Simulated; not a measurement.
Crystal: MnRh.

```
CELL_PARAMETERS angstrom
3.04400 0.00000 0.00000
0.00000 3.04400 0.00000
0.00000 0.00000 3.04400
ATOMIC_POSITIONS crystal
Rh 0.50000 0.50000 0.50000
Mn 0.00000 0.00000 0.00000
```

| Property | Result |
| --- | --- |
| Program | unnamed code |
| Task | relaxation of cell and atoms |
| Functional | PBEsol |
| Potentials or basis | all-electron LAPW, scalar-relativistic |
| Basis error allowed | 0.001 eV/atom |
| k mesh | 9 × 9 × 9 |
| Occupations | fermi-dirac, width 0.05 eV |
| Spin | collinear spin, ferromagnetic start |
| Starting moments | [0.6, 4.0] μB |

At the start: volume 14.10 Å³/atom.

How do energy, volume and symmetry change on relaxing?

Over 5 steps the energy falls by 25.9 meV/atom and the volume is 13.33 Å³/atom (-5.5 %); space group Pm-3m (No. 221, to 0.05 Å); moment 4.03 μB per cell.

Step by step:
| step | energy change (eV) | largest force (eV/Å) | volume (Å³) |
| --- | --- | --- | --- |
| 1 | 0.0000 | 0.0000 | 28.21 |
| 2 | -0.0444 | 0.0000 | 26.12 |
| 3 | -0.0518 | 0.0000 | 26.73 |
| 4 | -0.0519 | 0.0000 | 26.67 |
| 5 | -0.0519 | 0.0000 | 26.67 |

Final structure:
```yaml
crystal:
  lattice:
    - [2.98766, 0.00000, 0.00000]
    - [0.00000, 2.98766, 0.00000]
    - [0.00000, 0.00000, 2.98766]
  atoms:
    - { symbol: Rh, position: [0.50000, 0.50000, 0.50000] }
    - { symbol: Mn, position: [0.00000, 0.00000, 0.00000] }
```

Timing: the PBEsol cell relaxation behind this (2 atoms in its input) took 45 s of wall time on 2 threads of Arm Neoverse V2, with a peak memory of 0.47 GiB. The command was `dft run input.yaml --threads 2 --pin off --max-ram 6144MiB --backend cpu --events-out ev --progress --plain --runs-dir out`. The host was shared, so the time is rough. The program was a development build.
